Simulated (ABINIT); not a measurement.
# MnNi3 (Pm-3m) in ABINIT: reference runs

Aim: a first look at MnNi3 with PBEsol, on the cell as given.

Program: ABINIT 10.8.3 (patched build). These are calculated values, not measurements. Logs are shortened: lines on timing, memory, paths and dates and some standing lists are left out, and cuts for length are marked. The log counts tension as positive stress, the text compression.

## 1. Starting point

Symmetry: Pm-3m, No. 221, cubic system. Conventional cell: a = 3.593 Å, b = 3.593 Å, c = 3.593 Å, α = 90.00°, β = 90.00°, γ = 90.00°. Around Ni (site symmetry 4/mmm) lie 8 Ni at 2.54 Å and 4 Mn at 2.54 Å. Mn (site symmetry m-3m) has 12 Ni at 2.54 Å as nearest neighbours.

## 2. Single point, PBEsol, collinear spin, ferromagnetic start

Contents of run.abi:

```
# Pseudopotentials
pp_dirpath "./"
pseudos "Ni.GGA_PBE-JTH.xml, Mn.GGA_PBE-JTH.xml"

# Structure
acell 3*1.0
rprim
     6.7897859658     0.0000000000     0.0000000000
     0.0000000000     6.7897859658     0.0000000000
     0.0000000000     0.0000000000     6.7897859658
ntypat 2
znucl 28 25
natom 4
typat 1 1 1 2
xred
     0.5000000000     0.5000000000     0.0000000000
     0.5000000000     0.0000000000     0.5000000000
     0.0000000000     0.5000000000     0.5000000000
     0.0000000000     0.0000000000     0.0000000000

# Plane-wave basis
ecut 1115.666836 eV
pawecutdg 63.0
pawxcdev 0

# k points
kptopt 1
ngkpt 7 7 7
nshiftk 1
shiftk 0.0 0.0 0.0

# Exchange and correlation
ixc -116133

# Bands and occupations
nband 44
occopt 3
tsmear 0.05 eV

# Spin
nsppol 2
spinat
     0.0000000000     0.0000000000     1.0000000000
     0.0000000000     0.0000000000     1.0000000000
     0.0000000000     0.0000000000     1.0000000000
     0.0000000000     0.0000000000     4.0000000000

# SCF cycle
nstep 100
tolvrs 1.0e-9

# Output
iomode 3
prtwf 0
prtden 0
prteig 0
prtebands 0
enunit 1
```

Potentials or basis: JTH PAW PBE v2.0.

On the command line:

```bash
$ abinit run.abi > log 2>&1
```

run.abo:

```text
.Version 10.8.3 of ABINIT
 Symmetries : space group Pm -3 m (#221); Bravais cP (primitive cubic)
================================================================================
 Values of the parameters that define the memory need of the present run
     intxc =       0    ionmov =       0      iscf =      17    lmnmax =      18
     lnmax =       6     mgfft =      40  mpssoang =       3    mqgrid =    3001
     natom =       4  nloc_mem =       2    nspden =       2   nspinor =       1
    nsppol =       2      nsym =      48    n1xccc =       1    ntypat =       2
    occopt =       3   xclevel =       2
       mpw =        3939          nfft =       64000          nkpt =          20
 PAW method is used; the additional fine FFT grid is defined by:
   mgfftf=        50    nfftf =    125000
================================================================================
================================================================================

--------------------------------------------------------------------------------
------------- Echo of variables that govern the present computation ------------
--------------------------------------------------------------------------------
 -outvars: echo values of preprocessed input variables --------
            acell      1.0000000000E+00  1.0000000000E+00  1.0000000000E+00 Bohr
              amu      5.86900000E+01  5.49380500E+01
             ecut      4.10000000E+01 Hartree
           enunit           1
              ixc     -116133
         kptrlatt        7    0    0      0    7    0      0    0    7
          kptrlen      4.75285018E+01
            natom           4
            nband          44
            ngfft          40      40      40
          ngfftdg          50      50      50
             nkpt          20
           nspden           2
           nsppol           2
            nstep         100
             nsym          48
           ntypat           2
           occopt           3
        pawecutdg      6.30000000E+01 Hartree
         pawxcdev           0
           prtden           0
        prtebands           0
           prteig           0
            prtwf           0
            rprim      6.7897859658E+00  0.0000000000E+00  0.0000000000E+00
                       0.0000000000E+00  6.7897859658E+00  0.0000000000E+00
                       0.0000000000E+00  0.0000000000E+00  6.7897859658E+00
          spgroup         221
           spinat      0.0000000000E+00  0.0000000000E+00  1.0000000000E+00
                       0.0000000000E+00  0.0000000000E+00  1.0000000000E+00
[... 200 lines left out ...]
              =  0.529177210544  0.529177210544  0.529177210544 angstroms
 Fermi (or HOMO) energy (eV) =  10.10454   Average Vxc (eV)= -13.04482
 Eigenvalues (   eV  ) for nkpt=  20  k points, SPIN UP:
 kpt#   1, nband= 44, wtk=  0.00292, kpt=  0.0000  0.0000  0.0000 (reduced coord)
 -93.01252  -92.98711  -92.98711  -70.11570  -53.58150  -53.58150  -53.58150  -53.51679
 -53.51679  -53.51679  -53.46168  -53.46168  -53.46168  -38.96957  -38.96957  -38.96957
   1.43733    5.41246    5.41246    5.97060    6.13336    6.13336    6.13336    7.93886
   7.93886    7.93886    9.04975    9.04975    9.53969    9.70655    9.70655    9.70655
   9.91029    9.91029   10.24294   10.24294   10.24294   12.51576   12.51576   12.51576
  19.03036   19.03036   19.54722   23.85823
 prteigrs : prtvol=0 or 1, do not print more k-points.

 Eigenvalues (   eV  ) for nkpt=  20  k points, SPIN DOWN:
 kpt#   1, nband= 44, wtk=  0.00292, kpt=  0.0000  0.0000  0.0000 (reduced coord)
 -92.28233  -92.25614  -92.25614  -66.60714  -52.87388  -52.87388  -52.87388  -52.81865
 -52.81865  -52.81865  -52.73759  -52.73759  -52.73759  -35.53487  -35.53487  -35.53487
   1.57651    6.25914    6.31656    6.31656    6.96445    6.96445    6.96445    8.80723
   8.80723    8.80723    9.73943    9.73943   10.28378   10.53768   10.53768   10.53768
  12.04348   12.04348   12.56128   12.56128   12.56128   12.66072   12.66072   12.66072
  19.90996   19.90996   20.12619   23.86954
 prteigrs : prtvol=0 or 1, do not print more k-points.

--- !EnergyTerms
iteration_state     : {dtset: 1, }
comment             : Components of total free energy in Hartree
kinetic             :  9.93352896064575E+01
hartree             :  1.44896350189707E+02
xc                  : -2.34606054852219E+01
Ewald energy        : -4.02984118271671E+02
psp_core            :  2.11216358305535E+01
local_psp           : -4.30276884252094E+02
PAW spherical_terms : -2.56921328552781E+01
internal            : -6.17060465237547E+02
'-kT*entropy'       : -1.09473947908125E-03
total_energy        : -6.17061559977026E+02
total_energy_eV     : -1.67911004460824E+04
...

--- !EnergyTermsDC
iteration_state     : {dtset: 1, }
comment             : '"Double-counting" decomposition of free energy'
band_energy         : -5.80456143273494E+01
Ewald energy        : -4.02984118271671E+02
psp_core            :  2.11216358305535E+01
xc_dc               : -1.37681749587379E+02
PAW spherical_terms : -3.94706146023857E+01
internal            : -6.17060460958231E+02
'-kT*entropy'       : -1.09473947908125E-03
total_energy_dc     : -6.17061555697710E+02
total_energy_dc_eV  : -1.67911003296363E+04
...

--- !EnergyTermsWithPAWCore
iteration_state     : {dtset: 1, }
comment             : 'Components of total free energy, including PAW core contributions'
Total energy        : -5.71610305801292E+03
Total energy DC     : -5.71610305373361E+03
Total energy (eV)   : -1.55543088133423E+05
Total energy DC (eV): -1.55543088016977E+05
...

 Cartesian components of stress tensor (hartree/bohr^3)
  sigma(1 1)=  4.15493645E-04  sigma(3 2)=  0.00000000E+00
  sigma(2 2)=  4.15493645E-04  sigma(3 1)=  0.00000000E+00
  sigma(3 3)=  4.15493645E-04  sigma(2 1)=  0.00000000E+00

-Cartesian components of stress tensor (GPa)         [Pressure= -1.2224E+01 GPa]
- sigma(1 1)=  1.22242451E+01  sigma(3 2)=  0.00000000E+00
- sigma(2 2)=  1.22242451E+01  sigma(3 1)=  0.00000000E+00
- sigma(3 3)=  1.22242451E+01  sigma(2 1)=  0.00000000E+00

== END DATASET(S) ==============================================================
================================================================================

 -outvars: echo values of variables after computation  --------
            acell      1.0000000000E+00  1.0000000000E+00  1.0000000000E+00 Bohr
           etotal     -6.1706155570E+02
            fcart     -0.0000000000E+00 -0.0000000000E+00 -0.0000000000E+00
                      -0.0000000000E+00 -0.0000000000E+00 -0.0000000000E+00
                      -0.0000000000E+00 -0.0000000000E+00 -0.0000000000E+00
                      -0.0000000000E+00 -0.0000000000E+00 -0.0000000000E+00
            rprim      6.7897859658E+00  0.0000000000E+00  0.0000000000E+00
                       0.0000000000E+00  6.7897859658E+00  0.0000000000E+00
                       0.0000000000E+00  0.0000000000E+00  6.7897859658E+00
           strten      4.1549364516E-04  4.1549364516E-04  4.1549364516E-04
                       0.0000000000E+00  0.0000000000E+00  0.0000000000E+00
           xangst      1.7964999988E+00  1.7964999988E+00  0.0000000000E+00
                       1.7964999988E+00  0.0000000000E+00  1.7964999988E+00
                       0.0000000000E+00  1.7964999988E+00  1.7964999988E+00
                       0.0000000000E+00  0.0000000000E+00  0.0000000000E+00
             xred      5.0000000000E-01  5.0000000000E-01  0.0000000000E+00
                       5.0000000000E-01  0.0000000000E+00  5.0000000000E-01
                       0.0000000000E+00  5.0000000000E-01  5.0000000000E-01
                       0.0000000000E+00  0.0000000000E+00  0.0000000000E+00
 Calculation completed.
```

Run time: 11 min. Hardware: 1 thread of Arm Neoverse V1, shared host; peak memory 0.3 GiB.

What came out:

- Free energy: -16791.1003 eV
- Pressure: -12.2 GPa
- Band gap on the k mesh: none (metal or under the smearing width)
- Net moment: 4.82 μB per cell
- Site moments: Ni +0.57; Mn +3.15 μB
- Valence electrons inside the program's atomic spheres: Ni 15.81; Mn 13.16

Levels at points of the mesh, in eV from the Fermi level:
Spin up:
```tsv
k point	band 33	band 34	band 35	band 36	band 37	band 38	band 39	band 40	band 41	band 42
(0.00, 0.00, 0.00)	-0.19	-0.19	0.14	0.14	0.14	2.41	2.41	2.41	8.93	8.93
```
Spin down:
```
           k point  band 30  band 31  band 32  band 33  band 34  band 35
(0.00, 0.00, 0.00)     0.43     0.43     0.43     1.94     1.94     2.46
```

Caveat: small starting moments can end in a higher magnetic state in this program; the PAW data sets were made with another functional, which shifts forces and pressure a little.
